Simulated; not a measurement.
CoO: single point with PBEsol

Crystal: CoO.

```xyz
4
Lattice="3.1976 0.0000 0.0000 -1.5988 2.7692 0.0000 0.0000 0.0000 5.2287" Properties=species:S:1:pos:R:3 pbc="T T T"
Co    0.0000    1.8462    2.6319
Co    0.0000    0.0000    0.0182
O     0.0000    1.8462    4.5571
O     0.0000    0.0000    1.9430
```

Measurements of this composition are mostly on another form, of space group No. 225.

| Quantity | Value |
| --- | --- |
| Program | unnamed code |
| Task | single point |
| Functional | PBEsol |
| Potentials or basis | built-in PAW |
| Cutoff | 420 eV (not typed: the program's choice for these potentials) |
| k mesh | 10 × 10 × 5 |
| Occupations | fermi-dirac, width 0.05 eV |
| Spin | no spin polarisation |

The pressure is -22.2 GPa and the largest force is 0.077 eV/Å. The band gap on the k mesh is none (metal or under the smearing width).

Forces on the atoms (eV/Å):
```
Co   0.000  0.000 -0.075
Co   0.000  0.000 -0.077
O    0.000  0.000  0.076
O    0.000  0.000  0.076
```

Stress tensor (GPa, compression positive):
```
-24.66   0.00   0.00
  0.00 -24.66   0.00
  0.00   0.00 -17.17
```

Levels at points of the mesh, in eV from the Fermi level:
```csv
k point,band 21,band 22,band 23,band 24,band 25,band 26
"(0.00, 0.00, 0.00)",-0.91,0.13,0.39,0.39,1.22,1.31
"(0.00, -0.50, 0.00)",-0.95,-0.76,-0.48,-0.33,0.51,0.57
```

Wall time 17 s on 2 threads of Intel(R) Xeon(R) Processor @ 2.50GHz (Skylake/Cascade Lake), on a shared host, peak memory 0.35 GiB.

Caveat: the pressure holds a Pulay correction of +0.6 GPa for the finite cutoff; the run has no spin polarisation; semilocal functionals often make such compounds metallic where correlation or magnetic order opens a gap, which also shifts bond lengths; the PAW data sets come from PBE, with cores solved anew for the run's functional, which leaves a small shift of forces and pressure. Spin polarisation is off, so any magnetic state and its effect on volume and gap are missing.
